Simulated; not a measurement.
VSe2:

```
CELL_PARAMETERS angstrom
3.35500 0.00000 0.00000
-1.67750 2.90552 0.00000
0.00000 0.00000 6.13400
ATOMIC_POSITIONS crystal
Se 0.66667 0.33333 0.75000
Se 0.33333 0.66667 0.25000
V 0.00000 0.00000 0.00000
```

- Program: an electronic-structure code
- Task: relaxation of cell and atoms
- Functional: revPBE
- Dispersion: D4
- Potentials or basis: built-in PAW
- Cutoff: 420 eV (not typed: the program's choice for these potentials)
- k mesh: 9 × 9 × 5
- Occupations: fermi-dirac, width 0.05 eV
- Spin: collinear spin, ferromagnetic start
- Starting moments: [0.0, 0.0, 2.0] μB

At the start: volume 19.93 Å³/atom.

**Question.** Where does the relaxation end?

**Answer.** It ends after 6 steps and the volume is 18.80 Å³/atom (-5.7 %); space group P-3m1 (No. 164, to 0.05 Å); moment 0.64 μB per cell.

The path:
```
step  energy change (eV)  largest force (eV/Å)  volume (Å³)
   1              0.0000                0.4196        59.79
   2             -0.0365                0.0177        57.12
   3             -0.0379                0.0333        56.46
   4             -0.0380                0.0141        56.42
   5             -0.0380                0.0016        56.39
   6             -0.0373                0.0018        56.39
```

Final structure:
```
Se V
1.0
     3.31065    0.00000    0.00000
    -1.65533    2.86711    0.00000
     0.00000    0.00000    5.94105
Se V
2 1
Direct
  0.66667 0.33333 0.73585
  0.33333 0.66667 0.26415
  0.00000 0.00000 0.00000
```

Caveat: the plane-wave basis is chosen anew once the cell has moved, so the energies of steps on either side of that aren't comparable; the PAW data sets come from PBE, with cores solved anew for the run's functional, which leaves a small shift of forces and pressure.

Timing: the revPBE+D4 cell relaxation behind this (3 atoms in its input) took 22 s on 2 threads of Intel Xeon 6975P-C (Granite Rapids), with a peak memory of 0.52 GiB. Command: `dft run input.yaml --threads 2 --pin off --max-ram 5632MiB --backend cpu --events-out ev --progress --plain --runs-dir out`. The host was shared, and the program was a development build.
